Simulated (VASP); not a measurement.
# NbB2 under changes of volume

One of the cells (9.095 Å³/atom); the others are scaled copies at fixed shape and fractional positions:

```
CELL_PARAMETERS angstrom
3.08643 0.00000 0.00000
-1.54322 2.67293 0.00000
0.00000 0.00000 3.30743
ATOMIC_POSITIONS crystal
Nb 0.00000 0.00000 0.00000
B 0.66667 0.33333 0.50000
B 0.33333 0.66667 0.50000
```

| Item | Value |
| --- | --- |
| Program | VASP 6.6.1 |
| Functional | PBEsol |
| Potentials or basis | VASP PAW PBE potentials, release 64 (Nb_sv, B) |
| Cutoff | 520 eV |
| k mesh | 8 × 8 × 8 |
| Occupations | fermi-dirac, width 0.05 eV |
| Spin | no spin polarisation |

```tsv
volume (Å³/atom)	energy over the lowest point (meV/atom)	pressure (GPa)
8.731	?	?
8.913	3.66	6.4
9.095	0.00	0.0
9.277	3.22	-5.7
9.459	12.68	-11.0
```

Task: What does the run at 8.731 Å³/atom give?

Result: Energy over the lowest point 14.92 meV/atom; pressure 13.4 GPa.

Worked out: A Birch-Murnaghan fit of order 2 (a polynomial in V^(-2/3)) to the other rows has its minimum at 9.10 Å³/atom with B0 = V·E''(V) = 302 GPa at fixed shape and positions, which overstates the stiffness. It gives 14.94 meV/atom at 8.731 Å³/atom, against the run's 14.92, and -dE/dV = 13.5 GPa, against 13.4.

Energies are extrapolated to zero smearing.

Caveats: the PAW data sets were made with another functional, which shifts forces and pressure a little.

Time and hardware: 5 timed runs behind this (PBEsol equation of state; inputs of 3 atoms) needed 8.4 to 11 s of wall time each (median 11 s), on one MPI rank of Intel Xeon Platinum 8488C (Sapphire Rapids). Launch command: `mpirun -np 1 vasp_std > vasp.out`. The hosts were shared, so the times are rough.
